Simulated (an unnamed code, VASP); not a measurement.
FeSi2 (Linzhiite): VASP beside the unnamed code

```xyz
3
Lattice="2.6832 0.0000 0.0000 0.0000 2.6832 0.0000 0.0000 0.0000 5.1028" Properties=species:S:1:pos:R:3 pbc="T T T"
Fe    0.0000    0.0000    0.0000
Si    1.3416    1.3416    1.3822
Si    1.3416    1.3416    3.7207
```

Alike in both runs: functional r2SCAN; k mesh 12 × 12 × 7; occupations fermi-dirac, width 0.05 eV; collinear spin.

The unnamed code relaxed the structure, and its values are those at the end. VASP's run is a single point on that final structure, the one shown.

|  | VASP | unnamed code |
| --- | --- | --- |
| version | VASP 6.6.1 | unnamed code |
| potentials or method | VASP PAW PBE potentials, release 64 (Fe, Si) | PAW with the unnamed code's default frozen-core files, scalar-relativistic |
| plane-wave cutoff (eV) | 520 | 500 |
| valence electrons in the cell | 16 | 24 |

VASP gave:

* pressure (GPa): 0.2
* rms of the force components (eV/Å): 0.014
* net moment per atom (μB): 0.05

Problem. Which values does the unnamed code return?

Solution. Pressure (GPa): 0.0; rms of the force components (eV/Å): 0.000; net moment per atom (μB): 0.05.

With one functional, cell and mesh, what is left measures potentials, basis and numerics. The two sets of potentials don't hold the same shells in valence. The unnamed code warned: «seeded_moment_not_kept».

Caveats: the PAW data sets were made with another functional, which shifts forces and pressure a little (VASP).

How long it took:

|  | VASP | unnamed code |
| --- | --- | --- |
| wall time | not given | 99 s |
| run on | 1 core | 1 thread |
| processor | Intel Xeon 6975P-C (Granite Rapids) | Intel Xeon Platinum 8488C (Sapphire Rapids) |
| launch command | `mpirun -np 1 vasp_std > vasp.out` | `dft run input.yaml --threads 1 --pin off --max-ram 6144MiB --backend cpu --events-out ev --progress --plain --runs-dir out` |

Each time is that of a single run on a shared host, so it is rough. The unnamed code's time covers its whole relaxation, of 5 steps. The unnamed code was a development build. These times show the scale of the cost.
